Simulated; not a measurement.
Write the native input for the program that does the following.

```yaml
Task: single point
Functional: PBE
Potentials_or_basis: built-in PAW
Cutoff: 300 eV
Density_cutoff: 1200 eV
k_mesh: 7 × 7 × 6
Occupations: fermi-dirac, width 0.05 eV
Spin: no spin polarisation
```

Ga2O3:

```
CELL_PARAMETERS angstrom
2.58793 1.46547 4.36517
-2.35919 1.54186 4.21337
0.18053 -3.38036 4.40910
ATOMIC_POSITIONS crystal
Ga 0.32497 0.37031 0.35198
Ga 0.14725 0.14440 0.13974
Ga 0.64084 0.65814 0.63337
Ga 0.84656 0.85934 0.85638
O 0.55723 0.95958 0.24782
O 0.24925 0.55421 0.94763
O 0.95847 0.24755 0.54997
O 0.44957 0.04090 0.75391
O 0.74629 0.43623 0.08054
O 0.07956 0.72935 0.43867
```

These files were run (other wordings do the same):

input.yaml

```yaml
crystal:
  lattice:
    - [2.58793443, 1.46547069, 4.365175]
    - [-2.35918559, 1.54185987, 4.21336773]
    - [0.1805294, -3.3803639, 4.40909768]
  atoms:
    - { symbol: Ga, position: [0.32497161, 0.37031145, 0.35198282] }
    - { symbol: Ga, position: [0.14725398, 0.14440322, 0.1397379] }
    - { symbol: Ga, position: [0.64084405, 0.65813649, 0.6333663] }
    - { symbol: Ga, position: [0.84656126, 0.8593385, 0.85637709] }
    - { symbol: O, position: [0.55723111, 0.95958374, 0.24781688] }
    - { symbol: O, position: [0.24925324, 0.55421211, 0.94762607] }
    - { symbol: O, position: [0.95847097, 0.24754537, 0.54997002] }
    - { symbol: O, position: [0.44956687, 0.04089686, 0.75390591] }
    - { symbol: O, position: [0.74628567, 0.43622555, 0.08054474] }
    - { symbol: O, position: [0.07956124, 0.72934671, 0.43867228] }
hamiltonian:
  xc: pbe
  pseudopotentials: { kind: paw }
kpoints:
  mp_grid: { grid: [7, 7, 6] }
scf:
  occupations: { method: fermi_dirac, width: 0.05 }
basis:
  ecutwfc: "300 eV"
output:
  forces: true
  stress: true
  eigenvalues: true
  write_density: true
  write_potential: true
  elf: true
  volumetric_format: npy
```

Potentials or basis: built-in PAW.

Launch:

```bash
$ dft run input.yaml --threads 4 --pin off --max-ram 11264MiB --backend cpu --events-out ev --progress --plain --runs-dir out
```

It gave:

```yaml
Pressure: -1.5 GPa
Largest_force: 5.435 eV/Å
Band_gap_on_the_k_mesh: 1.39 eV, indirect (least direct gap 1.44 eV)
```

Caveat: odd divisions of the mesh miss points on the zone boundary, where band edges often lie, so the gap on the mesh can be too wide; the pressure holds a Pulay correction of +31.1 GPa for the finite cutoff; forces of over 1 eV/Å show positions far from the minimum, so gaps and moduli don't describe the material at rest; the cutoff lies under the one recommended for these potentials.

Run time: 12 s on 4 threads of Intel(R) Xeon(R) Platinum 8375C CPU @ 2.90GHz (Ice Lake), on a shared host, peak memory 0.72 GiB.
